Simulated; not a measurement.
## TePb: a vibration from a frozen displacement

These are results of DFT r2SCAN, scalar-relativistic, plane waves, PAW, not measurements. The runs took a 500 eV cutoff, a Γ-centred 8×8×8 mesh and Gaussian smearing (0.05 eV). Spin–orbit coupling is left out, which matters for the heavy elements here. No spin polarisation. Energies are free energies at this smearing, counted from the undisturbed cell; pressure is positive in compression.

Reference structure (as given, not relaxed at this level; it stands at 1.7 GPa):

```xyz
2
Lattice="0.0000 3.2270 3.2270 3.2270 0.0000 3.2270 3.2270 3.2270 0.0000" Properties=species:S:1:pos:R:3 pbc="T T T"
Te    3.2270    3.2270    3.2270
Pb    0.0000    0.0000    0.0000
```

Every Te atom is moved by x along the Cartesian unit vector (0.000, -0.707, -0.707); the cell and all other atoms stay fixed. The cell's volume is 67.21 Å³; the moved atoms weigh 127.600 u together and the others 207.200 u. Some rows repeat others by symmetry and weren't run.

| x (Å) | ΔE (meV/cell) | total force on the moved atoms along the move (eV/Å) | pressure (GPa) |
| --- | --- | --- | --- |
| -0.1000 | 2.55 | 0.0576 | 1.8378 |
| -0.0875 | 1.90 | 0.0478 | 1.8085 |
| -0.0750 | 1.36 | 0.0390 | 1.7831 |
| -0.0625 | 0.92 | 0.0311 | 1.7616 |
| -0.0500 | 0.58 | 0.0239 | 1.7440 |
| -0.0375 | 0.32 | 0.0174 | 1.7304 |
| -0.0250 | 0.14 | 0.0113 | 1.7206 |
| -0.0125 | 0.03 | 0.0057 | 1.7148 |
| 0.0000 | 0.00 | 0.0000 | 1.7128 |
| 0.0125 | 0.03 | -0.0057 | 1.7148 |
| 0.0250 | 0.14 | -0.0113 | 1.7206 |
| 0.0375 | 0.32 | -0.0174 | 1.7304 |
| 0.0500 | 0.58 | -0.0239 | 1.7440 |
| 0.0625 | 0.92 | -0.0311 | 1.7616 |
| 0.0750 | 1.36 | -0.0390 | 1.7831 |
| 0.0875 | 1.90 | -0.0478 | 1.8085 |
| 0.1000 | 2.55 | -0.0576 | 1.8378 |

Question: What frequency belongs to this motion?

Answer: The force constant is k = −dF/dx = 0.453 eV/Å², from the parabola through x = -0.0125, 0 and 0.0125. In every cell the moved atoms swing against the rest, so the mass is μ = m₁m₂/(m₁ + m₂) = 78.969 u, and ν̃ = 521.5 cm⁻¹ × √(|k|/μ) = 39 cm⁻¹, at this cell's pressure of 1.7 GPa. To first order in x, and within 1 %, the force on every atom lies along the move and, within each of the two groups, in proportion to the atom's mass, so this is itself a mode at the zone centre of this cell, taken without macroscopic field (the transverse frequency in a polar insulator).

Question: How far does the harmonic law reach?

Answer: At x = -0.100 Å, kx²/2 = 2.26 meV against the computed 2.55 meV (+12.8 %): the well stiffens in this direction at large amplitude.

Cost: 9 runs of about 4.1 core-minutes in all, on Arm Neoverse V1 (shared hosts).